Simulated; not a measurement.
# A run on Ta2Si that went wrong

The input below was meant for crystalline Ta2Si, with PBE, plane waves and PAW.

```yaml
crystal:
  lattice:
    - [-1.6339731316, 1.6339731316, 1.3354528895]
    - [1.6339731316, -1.6339731316, 1.3354528895]
    - [1.6339731316, 1.6339731316, -1.3354528895]
  atoms:
    - { symbol: Ta, position: [0.66359321, 0.83640679, 0.5] }
    - { symbol: Ta, position: [0.83640679, 0.33640679, 0.17281358] }
    - { symbol: Ta, position: [0.33640679, 0.16359321, 0.5] }
    - { symbol: Ta, position: [0.16359321, 0.66359321, 0.82718642] }
    - { symbol: Si, position: [0.25, 0.25, 0.0] }
    - { symbol: Si, position: [0.75, 0.75, 0.0] }
basis:
  ecutwfc: 420
kpoints:
  mp_grid: { grid: [10, 10, 10] }
hamiltonian:
  xc: pbe
scf:
  occupations: { method: gaussian, width: 0.1 }
  max_iter: 92
output:
  forces: true
  stress: true
  eigenvalues: true
```

Command:

```bash
dft run input.yaml --threads 1 --pin off --max-ram 2560MiB --backend cpu --events-out ev --progress --plain --runs-dir out
```

From the log (HF is the Harris–Foulkes energy, dr2 the density residual in eV):

```text
Pseudopotential: Ta, paw, valence charge 13, recommended cutoff 420 eV (normal)
Pseudopotential: Si, paw, valence charge 4, recommended cutoff 420 eV (normal)
Crystal: 6 atoms, lattice volume = 14.262 Å³
Basis set: ecut = 420 eV, 273 PW (Γ), exchange–correlation on 36×36×36 points (8 copies of the dense FFT grid, shifted against one another)
Bands: 36, of which v1, the nominal top of the filled ones, is band 30 counted from 1 (29 counted from 0)
Symmetry: 16 space group operations
Space group: I4/mcm (ITA 140), of the structure as read, at distance tolerance 2.4e-5 Å
k-points: 102 of 1000
Initial density: superposition of atomic densities, corrected by the library's trained network
SCF iter   1: HF=-40501.541025 eV  Δρ=5.31e0  dr2=1.37e3
SCF iter   2: HF=-40275.217768 eV  Δρ=1.46e0  dr2=2.65e2
SCF iter   3: HF=-40152.908479 eV  Δρ=4.09e-1  dr2=2.16e1
SCF iter   4: HF=-40148.296295 eV  Δρ=5.37e-2  dr2=2.28e-1
   ...
SCF iter   7: HF=-40148.362456 eV  Δρ=3.01e-4  dr2=3.99e-6
SCF iter   8: HF=-40148.362358 eV  Δρ=3.34e-5  dr2=3.94e-8
SCF iter   9: F=-40148.362358 eV  HF=-40148.362358 eV  Δρ=3.53e-6  dr2=6.56e-10
SCF 1 converged in 9 iterations: F = -40148.362358 eV  dr2 = 6.56e-10
SCF converged after 9 iterations
Free energy (F): -40148.362358 eV
E sigma→0 (E₀):  -40148.358695 eV
Entropy (-TS):   -0.007326 eV (-1.221 meV/atom)
Fermi energy:    117.347386 eV
--- Forces (eV/Å), atoms counted from 1 ---
  atom   1  Ta     2.71410307    -2.71410307     0.00000000
  atom   2  Ta     2.71410307     2.71410307     0.00000000
  atom   3  Ta    -2.71410307     2.71410307    -0.00000000
  atom   4  Ta    -2.71410307    -2.71410307     0.00000000
  atom   5  Si    -0.00000000     0.00000000     0.00000000
  atom   6  Si     0.00000000     0.00000000    -0.00000000
--- Stress (GPa, compression-positive) ---
    17818.059180       0.000000       0.000000
        0.000000   17818.059180       0.000000
        0.000000       0.000000   18619.757952
  P = ⅓ Tr σ = 18085.2921 GPa (180852.921 kbar)
```

Question: The run finished without an error. What is wrong all the same?

Answer: The fault is lattice vectors converted from bohr twice. Every length is 0.529 of its true value, so the cell is crushed to 15 % of its volume. The cure is the vectors in angstrom.

The change to the input (which also takes the iteration limit of the reference run):

```diff
 crystal:
   lattice:
-    - [-1.6339731316, 1.6339731316, 1.3354528895]
-    - [1.6339731316, -1.6339731316, 1.3354528895]
-    - [1.6339731316, 1.6339731316, -1.3354528895]
+    - [-3.0877629443, 3.0877629443, 2.5236412193]
+    - [3.0877629443, -3.0877629443, 2.5236412193]
+    - [3.0877629443, 3.0877629443, -2.5236412193]
 scf:
-  max_iter: 92
```

With the mended input the run converges and gives a pressure of 2.79 GPa, no gap. The faulty run's energy lay 143 eV per atom higher.

The mended run took 19 s on 1 thread of Intel(R) Xeon(R) Processor @ 2.70GHz, on a shared host, peak memory 0.54 GiB.